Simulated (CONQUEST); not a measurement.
SrAl4 (Strontium Aluminide):

```xyz
10
Lattice="4.4424 0.0000 0.0000 0.0000 4.4424 0.0000 0.0000 0.0000 11.0836" Properties=species:S:1:pos:R:3 pbc="T T T"
Sr    0.0000    0.0000    0.0000
Sr    2.2212    2.2212    5.5418
Al    0.0000    0.0000    6.6976
Al    2.2212    2.2212    1.1558
Al    0.0000    0.0000    4.3860
Al    2.2212    2.2212    9.9278
Al    0.0000    2.2212    8.3127
Al    2.2212    0.0000    2.7709
Al    0.0000    2.2212    2.7709
Al    2.2212    0.0000    8.3127
```

| Property | Result |
| --- | --- |
| Program | CONQUEST 1.3 |
| Task | single point |
| Functional | PBE |
| Potentials or basis | PseudoDojo NC PBE, DZP, grid cutoff 120 Ha |
| k mesh | 6 × 6 × 3 |
| Occupations | fermi-dirac, width 0.05 eV |
| Spin | no spin polarisation |

On this cell: pressure 2.2 GPa; largest force 2.618 eV/Å; band gap on the k mesh none (metal or under the smearing width).

The same run follows on a disturbed copy (atoms moved at random, drawn with an rms of 0.05 Å):

```
CELL_PARAMETERS angstrom
4.44240 0.00000 0.00000
0.00000 4.44240 0.00000
0.00000 0.00000 11.08360
ATOMIC_POSITIONS crystal
Sr 0.49382 0.48863 0.49937
Sr 0.99382 0.98863 0.99936
Al 0.00185 0.00256 0.60331
Al 0.50185 0.50256 0.10331
Al 0.01380 0.99929 0.39628
Al 0.51380 0.49929 0.89628
Al 0.00455 0.49410 0.74533
Al 0.50455 0.99410 0.24532
Al 0.49069 0.98685 0.74976
Al 0.99069 0.48685 0.24976
```

Question: What changes?

Answer: The energy (extrapolated to zero smearing) moves by +15.2 meV/atom; pressure 2.5 GPa; largest force 2.954 eV/Å; band gap on the k mesh none (metal or under the smearing width).

Forces in eV/Å, atoms in the order of the input:
```
Sr   0.228  0.195 -0.046
Sr   0.228  0.195 -0.046
Al  -0.240 -0.186  2.740
Al  -0.240 -0.186  2.740
Al  -0.172 -0.232 -2.940
Al  -0.172 -0.232 -2.940
Al   0.024  0.075  0.247
Al   0.024  0.075  0.247
Al   0.159  0.152  0.001
Al   0.159  0.152  0.001
```

Stress tensor (GPa, compression positive):
```
 0.21  0.06  0.05
 0.06  0.59 -0.04
 0.05 -0.04  6.61
```

Caveats: the box holds several primitive cells, so bands are folded and the points are those of the box's own zone; the basis of atomic orbitals isn't converged, which shifts pressures, moduli and gaps; forces of over 1 eV/Å show positions far from the minimum, so gaps and moduli don't describe the material at rest (some runs).

Run times: of two timed runs behind this (PBE single point), the shorter took 2.6 min of wall time and the longer 2.9 min, on one thread of Intel Xeon Platinum 8488C (Sapphire Rapids). Launch command: `OMP_NUM_THREADS=1 Conquest`. The hosts were shared with other jobs.
